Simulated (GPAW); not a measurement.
Runs of GPAW 26.7.0 on Al. Symmetry: Fm-3m, No. 225, cubic system. Conventional cell: a = 4.050 Å, b = 4.050 Å, c = 4.050 Å, α = 90.00°, β = 90.00°, γ = 90.00°. Around Al (site symmetry m-3m) lie 12 Al at 2.86 Å. 

```tsv
task	level	potentials or basis	cell	k mesh	cutoff (eV)	smearing	eigensolver	optimizer	fmax	max steps	convergence	mesh quality	gap on the mesh (eV)	pressure (GPa)	V0 of scaled cells (Å³/atom)	relaxed volume (Å³/atom)	B0 (GPa)
relaxation of cell and atoms	BLYP+D3(BJ)	PAW data sets generated in the run's folder for this functional, pw	relaxed	11 × 11 × 11	600	fermi-dirac 0.05 eV	davidson	FIRE	0.02 eV/Å	40	density=1e-05 forces=0.0001	not flagged	none	0.2	-	(b)	-
relaxation of cell and atoms	PBE	GPAW PAW data sets (gpaw-data 1.2.1), pw	relaxed	11 × 11 × 11	600	fermi-dirac 0.05 eV	-	FIRE	0.02 eV/Å	100	density=1e-05 forces=0.0001	not flagged	none	-0.1	-	(c)	-
single point	PBE	GPAW PAW data sets (gpaw-data 1.2.1), pw	as given	11 × 11 × 11	600	gaussian 0.022 eV	-	-	-	-	-	not flagged	none	-0.4	-	-	-
density of states	LDA	the program's PAW data sets (release 1.2.1) made for this functional, pw	as given	11 × 11 × 11	600	methfessel-paxton 0.2 eV	-	-	-	-	-	not flagged	none	(a)	-	-	-
relaxation of cell and atoms	BLYP	PAW data sets generated in the run's folder for this functional, pw	relaxed	11 × 11 × 11	600	fermi-dirac 0.05 eV	davidson	FIRE	0.05 eV/Å	40	density=1e-05 forces=0.0001	not flagged	none	-0.1	-	17.40	-
single point	PBE	GPAW PAW data sets (gpaw-data 1.2.1), pw	as given	11 × 11 × 11	600	gaussian 0.024 eV	-	-	-	-	-	not flagged	none	-0.4	-	-	-
equation of state	PBEsol	PAW data sets generated in the run's folder for this functional, pw	as given	11 × 11 × 11	600	fermi-dirac 0.05 eV	-	-	-	-	-	not flagged	-	-	16.24	-	84
one-shot levels on a semilocal density	LDA	the program's PAW data sets (release 1.2.1) made for this functional, pw	as given	7 × 7 × 7	500	fermi-dirac 0.05 eV	-	-	-	-	-	coarse	none	-3.9	-	-	-
band structure	RPBE	the program's PAW data sets (release 1.2.1) made for this functional, pw	as given	11 × 11 × 11	600	fermi-dirac 0.05 eV	-	-	-	-	-	not flagged	-	1.2	-	-	-
equation of state	revPBE	the program's PAW data sets (release 1.2.1) made for this functional, pw	as given	11 × 11 × 11	600	fermi-dirac 0.05 eV	-	-	-	-	-	not flagged	-	-	16.78	-	78
optical spectrum	LDA	the program's PAW data sets (release 1.2.1) made for this functional, pw	as given	9 × 9 × 9	400	fermi-dirac 0.05 eV	-	-	-	-	-	not flagged	none	-	-	-	-
```

Alike in all rows: no spin polarisation.

**Question.** Fill in the values left out.

**Answer.** (a) -3.5; (b) 15.47; (c) 16.56.

Caveats: some runs use coarse meshes; the real-space grid changes only in steps as the cell moves (some runs); pairwise dispersion overbinds metals, which lowers pressure and volume (some runs); this smearing can pin the Fermi level at a band edge (some runs); the cutoff is short for stress and forces, so pressures can be off by a GPa or more (some runs); one-shot exact exchange on a metal's smeared states is rough (some runs); the intraband term hangs on this k mesh (some runs); the long-wavelength limit can be off by a per cent or two (some runs).

A k mesh can miss the band edges.

A gap of «none» marks a metal or a gap under the smearing width.

Not every run made on this cell is shown here.

Timing: 11 timed runs behind this took 6.3 s to 2.9 min of wall time each (median 24 s), on one thread of various Arm Neoverse and Intel Xeon processors. For example: PBE single point (2 runs), 6.3 to 6.6 s each; RPBE band structure, 12 s; PBE cell relaxation, 16 s; BLYP+D3(BJ) cell relaxation, 29 s; PBEsol equation of state, 30 s; revPBE equation of state, 31 s. The times give a sense of scale, and aren't a controlled comparison. The hosts were shared with other jobs.
